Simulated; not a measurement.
Crystal: AlGaP2.

```
Ga P Al
1.0
     3.86549    0.00000    0.00000
     0.00000    3.86549    0.00000
     0.00000    0.00000    5.45561
Ga P Al
1 2 1
Cartesian
  0.0000 0.0000 0.0000
  1.9327 0.0000 4.0896
  0.0000 1.9327 1.3660
  1.9327 1.9327 2.7278
```

The cell comes from a database or a generator and needn't be the stable form of this composition.

* Program: an electronic-structure code
* Task: single point
* Functional: PBE
* Potentials or basis: all-electron LAPW, scalar-relativistic
* Cutoff: 276 eV (chosen from the basis error)
* Basis error allowed: 0.001 eV/atom
* k mesh: 7 × 7 × 5
* Occupations: fermi-dirac, width 0.05 eV
* Spin: no spin polarisation

On this cell: pressure 2.0 GPa; largest force 0.054 eV/Å; band gap on the k mesh 1.63 eV, indirect (least direct gap 1.69 eV).

The same run follows on a disturbed copy (atoms moved at random, drawn with an rms of 0.05 Å):

```
Ga P Al
1.0
     3.86549    0.00000    0.00000
     0.00000    3.86549    0.00000
     0.00000    0.00000    5.45561
Ga P Al
1 2 1
Direct
  0.00710 0.00798 0.00707
  0.49866 0.98765 0.74975
  0.99556 0.50785 0.25224
  0.50500 0.50636 0.49885
```

Task: What changes?

Result: The energy moves by +12.7 meV/atom; pressure 2.2 GPa; largest force 0.873 eV/Å; band gap on the k mesh 1.46 eV, indirect (least direct gap 1.58 eV).

Forces on the atoms (eV/Å):
```
Ga  -0.282 -0.085 -0.449
P    0.269  0.813  0.171
P    0.408 -0.055  0.066
Al  -0.395 -0.674  0.211
```

Stress tensor (GPa, compression positive):
```
 1.83 -0.04 -1.09
-0.04  2.49  1.14
-1.09  1.14  2.24
```

Caveats: an odd mesh through Γ misses points on the zone boundary, where band edges often lie.

Time and hardware: of two timed runs behind this (PBE single point; inputs of 4 atoms), the shorter took 20 s of wall time and the longer 83 s, on 2 threads of Arm Neoverse V2. Launch command: `dft run input.yaml --threads 2 --pin off --max-ram 6144MiB --backend cpu --events-out ev --progress --plain --runs-dir out`. The hosts were shared with other jobs. The program was a development build.
